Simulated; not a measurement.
RbNbO₃: the gap against volume

RbNbO₃, Pm-3m, a = 4.040 Å. The structure is a Materials Project entry; whether it is the stable form wasn't checked. The program: r2SCAN, PAW, 500 eV, Γ-centred 8×8×8 mesh on 5 atoms, Gaussian smearing 0.02 eV; no spin polarisation. Symmetry fixes shape and atoms, so the cell is only scaled; x = ln(V/V0) with V0 = 13.191 Å³/atom. The gap is read at the mesh points alone.

```
      x gap y (eV)
-0.0619           ?
-0.0305       1.934
 0.0000       1.862
 0.0296       1.791
 0.0583       1.722
```

Task: Fit a straight line to the other rows, give the volume deformation potential of the gap and its pressure coefficient, and predict the missing gap. B0 = 190.9 GPa.

Result: Means x = 0.01435, y = 1.8272; Σ(Δx)² = 0.004382, ΣΔxΔy = -0.01046; the slope is their ratio. y = 1.8615 − 2.3884 x. The slope is the deformation potential a = dE_g/d ln V = -2.39 eV, and dE_g/dP = −a/B0 = 12.5 meV/GPa. At x = -0.0619 the fit asked for gives 2.009 eV. The run gave 2.008 eV, so the fit is 0.001 eV too high, a small miss on the scale of the series. The form still works here, 35 % of the fitted range beyond its end.

Semilocal functionals give gaps under the measured ones; changes of the gap mostly carry over better.

Symmetry holds off the tilts and polar distortions that many cubic perovskites undergo.

Wall-clock times with 5 atoms in the input, where recorded: r2SCAN single point (4 runs), 7.7 to 8.7 s each; r2SCAN cell relaxation, 39 s. They ran on one thread (processor not recorded). Each time covers all that its run computed. The program was a development build.
